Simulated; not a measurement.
## KMgCl3 — K-39 NMR of the central transition

Cell: a computed structure from the Materials Project (it need not be an observed phase), atoms as given.

Space group Pnma (No. 62); a = 6.9985, b = 9.9160, c = 6.9559 Å.

```csv
site,Wyckoff,site symmetry,x,y,z
K,4c,.m.,0.9663,0.7500,0.0068
Mg,4b,-1,0.0000,0.5000,0.5000
Cl9,8d,1,0.7131,0.9740,0.2874
Cl13,4c,.m.,0.4937,0.2500,0.0514
```

One atom of each set is listed.

The numbers come from a DFT calculation (PBE, plane waves and PAW, scalar-relativistic, 420 eV cutoff, Γ-centred 4×3×4 k-points, Fermi–Dirac smearing 0.02 eV).

K-39 has I = 3/2 and Q = 60.30 mb (Pyykkö 2018); at 14.1 T its Larmor frequency is ν₀ = 28.0 MHz. Only the quadrupole interaction is simulated: positions count from each site's isotropic chemical shift, and J coupling is left out, as are shift anisotropy and dipolar coupling, which fast spinning averages.

Simulated pattern of one K site (fast magic-angle spinning, Gaussian broadening 0.07 kHz):

(offset (kHz), height): (-2.893, 0), (-2.764, 4), (-2.635, 8), (-2.506, 9), (-2.377, 9), (-2.248, 18), (-2.118, 27), (-1.989, 29), (-1.860, 32), (-1.731, 37), (-1.602, 51), (-1.473, 100), (-1.343, 74), (-1.214, 68), (-1.085, 71), (-0.956, 89), (-0.827, 75), (-0.698, 58), (-0.568, 50), (-0.439, 45), (-0.310, 41), (-0.181, 38), (-0.052, 13), (0.077, 0)

Task: Which |C_Q| and η does the pattern imply?

Result: The pattern spans 2.70 kHz before broadening and its centre of gravity is at -1.16 kHz, which fixes P_Q; the places of the horns and steps fix η. That gives P_Q = 1.14 MHz, |C_Q| = 1.09 MHz and η = 0.56. The sign of C_Q can't be read from the pattern.

The run behind this (20 atoms in its input) took 86 s of wall time on one thread of Arm Neoverse V1. The command was `dft run input.yaml --threads 1 --pin off --max-ram 2560MiB --backend cpu --events-out ev --progress --plain --runs-dir out`. The host was shared, and the program was a development build.
